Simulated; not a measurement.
## Computed properties of K2Se

```
K Se
1.0
     0.00000    3.83800    3.83800
     3.83800    0.00000    3.83800
     3.83800    3.83800    0.00000
K Se
2 1
Direct
  0.25000 0.25000 0.25000
  0.75000 0.75000 0.75000
  0.00000 0.00000 0.00000
```

Atoms are numbered in the order listed.

The cell is COD entry 1011376, as deposited and not checked against the literature; nothing was relaxed.

All numbers are computed: DFT, LDA, all-electron LAPW, scalar-relativistic; DFT, LDA, PAW with the program's default frozen-core files, scalar-relativistic.

For LAPW: a Γ-centred 6×6×6 k mesh, Fermi–Dirac smearing of 0.03 eV, basis error target 1 meV/atom, no spin polarisation. PAW takes a cutoff of 420 eV at this cell (files made with PBE, cores remade for this functional). The runs share mesh, smearing and spin set-up. Values come from LAPW unless marked.

| Quantity | Value |
| --- | --- |
| Löwdin charges (with 0.14 e of the cell spilling out of the atomic basis, so their sizes and signs hang on that basis) | K1 0.67, Se3 -1.21 e |
| Bader charges (from the PAW run) | K1 +0.73, Se3 -1.45 e |
| Volume per atom | 37.69 Å³ |

Q: Smallest direct gap on the path: what does the calculation give?

A: 2.04 eV.

Q: Give the computed value. Pressure at this cell.

A: -1.48 GPa.

Q: Give the computed value. Band gap.

A: 1.90 eV, indirect from X (0.5, 0, 0.5) to Γ.

Cost: of two timed runs behind this (inputs of 3 atoms), the shorter needed 18 s of wall time and the longer 20 s, on one thread of Arm Neoverse V2. Launch command: `dft run input.yaml --threads 1 --pin off --max-ram 4096MiB --backend cpu --events-out ev --progress --plain --runs-dir out`. The hosts were shared with other jobs. The program was a development build.
